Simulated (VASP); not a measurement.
Crystal: CsCaF3.

```
Cs Ca F
1.0
     4.52053    0.00000    0.00000
     0.00000    4.52053    0.00000
     0.00000    0.00000    4.52053
Cs Ca F
1 1 3
Direct
  0.00000 0.00000 0.00000
  0.50000 0.50000 0.50000
  0.50000 0.50000 0.00000
  0.50000 0.00000 0.50000
  0.00000 0.50000 0.50000
```

The cell comes from a database or a generator and needn't be the stable form of this composition.

Base run:

| Item | Value |
| --- | --- |
| Program | VASP 6.6.1 |
| Functional | revTPSS |
| Potentials or basis | VASP PAW PBE potentials, release 64 (Cs_sv, Ca_sv, F) |
| Cutoff | 520 eV |
| k mesh | 6 × 6 × 6 |
| Occupations | fermi-dirac, width 0.05 eV |
| Spin | no spin polarisation |

Its results: band gap on the k mesh 7.39 eV, indirect (least direct gap 7.43 eV); pressure 0.9 GPa.

Task: The run is repeated on the same cell with these changes: functional from revTPSS to MS2; further incar settings from ALGO = Normal; EDIFF = 1e-06; NBANDS = 28 to ALGO = Normal; EDIFF = 1e-07. What comes out?

Result: Band gap on the k mesh 7.66 eV, indirect (least direct gap 7.70 eV); pressure 0.7 GPa.

Caveats: the PAW data sets were made with another functional, which shifts forces and pressure a little; spin-orbit coupling is left out, which moves the levels of the heavy elements.

Wall times with 5 atoms in the input: revTPSS band structure, 8 min; MS2 band structure, 11 min. They ran on one MPI rank of Intel Xeon Platinum 8259CL (Skylake/Cascade Lake). Launch command: `mpirun -np 1 vasp_std > vasp.out`. Each time covers all that its run computed. The hosts were shared with other jobs, which can slow a run.
